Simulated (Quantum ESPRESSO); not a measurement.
The system is TiAu.

```
CELL_PARAMETERS angstrom
2.98648 0.00000 0.00000
-1.49324 2.58636 0.00000
0.00000 0.00000 4.55402
ATOMIC_POSITIONS crystal
Au 0.33333 0.66667 0.50000
Ti 0.00000 0.00000 0.00000
```

Measurements of this composition are mostly on another form, of space group No. 51.

| Item | Value |
| --- | --- |
| Program | Quantum ESPRESSO 7.5 |
| Task | phonons |
| Functional | LDA |
| Potentials or basis | GBRV 1.5 LDA |
| Cutoff | 612 eV |
| Density cutoff | 4898 eV |
| k mesh | 8 × 8 × 5 |
| Occupations | gaussian, width 0.136 eV |
| Spin | no spin polarisation |
| Form of the LDA correlation | PZ81 |
| Mixing beta | 0.5 |
| Most SCF iterations | 120 |
| SCF threshold | 4e-10 Ry |

The cell and the atoms were relaxed first, to 16.03 Å³/atom (a = 2.861 Å, b = 2.861 Å, c = 4.523 Å, α = 90.00°, β = 90.00°, γ = 120.00°), and the response was taken there.

Problem. Which optical modes does the crystal have at the zone centre, and which show in infrared and Raman spectra?

Solution. The optical modes are E' + A''2. Infrared active: E' + A''2. Raman active: E'.

Optical modes at Γ, degenerate ones joined:
```
cm⁻¹  components  symmetry     active in
 125           2        E'  IR and Raman
 228           1      A''2            IR
```

Caveat: the mesh is thin for the phonons of a metal.

The LDA phonon run behind this needed 13 min (wall time) on one thread of AMD EPYC 7R43 (Zen 3). The host was shared, so the time is rough.
